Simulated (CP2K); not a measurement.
# LaSb under changes of volume

One of the cells (34.170 Å³/atom); the others are scaled copies at fixed shape and fractional positions:

```
CELL_PARAMETERS angstrom
4.58912 0.00000 0.00000
2.29456 3.97430 0.00000
2.29456 1.32477 3.74700
ATOMIC_POSITIONS crystal
La 0.00000 0.00000 0.00000
Sb 0.50000 0.50000 0.50000
```

```yaml
Program: CP2K 2026.2
Functional: PBEsol
Potentials_or_basis: GTH_POTENTIALS La GTH-PBE-q11; POTENTIAL_UZH Sb GTH-PBE-q5; TZVP-MOLOPT-SR-GTH, TZVP-MOLOPT-PBE-GTH basis
Density_cutoff: 6123 eV
k_mesh: 7 × 7 × 7
Occupations: fermi-dirac, width 0.05 eV
Spin: no spin polarisation
```

| volume (Å³/atom) | energy over the lowest point (meV/atom) | pressure (GPa) |
| --- | --- | --- |
| 32.120 | ? | ? |
| 32.803 | 13.21 | 2.8 |
| 33.487 | 3.89 | 1.5 |
| 34.170 | 0.00 | 0.3 |
| 34.853 | 1.04 | -0.8 |
| 35.537 | 6.57 | -1.8 |
| 36.220 | 16.15 | -2.7 |

Problem. What does the run at 32.120 Å³/atom give?

Solution. Energy over the lowest point 28.50 meV/atom; pressure 4.3 GPa.

Worked out: A Birch-Murnaghan fit of order 3 (a polynomial in V^(-2/3)) to the other rows has its minimum at 34.36 Å³/atom with B0 = V·E''(V) = 57 GPa and B' = 3.8. It gives 28.50 meV/atom at 32.120 Å³/atom, against the run's 28.50, and -dE/dV = 4.3 GPa, against 4.3.

Energies are extrapolated to zero smearing.

Caveats: the potentials were made for another functional, which shifts forces and pressure; the basis of atomic orbitals isn't converged, which shifts pressures, moduli and gaps.

Timing: 7 timed runs behind this (PBEsol single point; inputs of 2 atoms) took 50 to 78 s of wall time each (median 70 s), on one thread of Arm Neoverse V2. Launch command: `OMP_NUM_THREADS=1 cp2k.psmp -i lasb_eos.inp -o lasb_eos.out`. The hosts were shared with other jobs, which can slow a run.
